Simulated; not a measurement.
## TiRh under changes of volume

One of the cells (14.955 Å³/atom); the others are scaled copies at fixed shape and fractional positions:

```
Rh Ti
1.0
     2.98800    0.00000    0.00000
     0.00000    2.98800    0.00000
     0.00000    0.00000    3.35000
Rh Ti
1 1
Direct
  0.00000 0.00000 0.00000
  0.50000 0.50000 0.50000
```

* Program: an electronic-structure code
* Functional: r2SCAN
* Potentials or basis: built-in PAW
* Cutoff: 500 eV (not typed: the program's choice for these potentials)
* k mesh: 9 × 9 × 8
* Occupations: fermi-dirac, width 0.05 eV
* Spin: no spin polarisation

```csv
volume (Å³/atom),energy over the lowest point (meV/atom),pressure (GPa)
14.057,?,?
14.356,6.00,5.5
14.656,0.00,1.0
14.955,2.00,-3.0
15.254,11.17,-6.7
15.553,26.79,-9.9
15.852,48.18,-12.8
```

Task: What does the run at 14.057 Å³/atom give?

Result: Energy over the lowest point 20.91 meV/atom; pressure 10.6 GPa.

Worked out: A Birch-Murnaghan fit of order 3 (a polynomial in V^(-2/3)) to the other rows has its minimum at 14.73 Å³/atom with B0 = V·E''(V) = 205 GPa and B' = 4.3 at fixed shape and positions, which overstates the stiffness. It gives 20.89 meV/atom at 14.057 Å³/atom, against the run's 20.91, and -dE/dV = 10.5 GPa, against 10.6.

Energies are extrapolated to zero smearing.

Caveats: the PAW data sets come from PBE, with cores solved anew for the run's functional, which leaves a small shift of forces and pressure.

Timing: 7 timed runs behind this (r2SCAN single point; inputs of 2 atoms) took 2.8 to 3.9 s of wall time each (median 3 s), on 2 threads of Arm Neoverse V2. Launch command: `dft run input.yaml --threads 2 --pin off --max-ram 5632MiB --backend cpu --events-out ev --progress --plain --runs-dir out`. The hosts were shared, so the times are rough. The program was a development build.
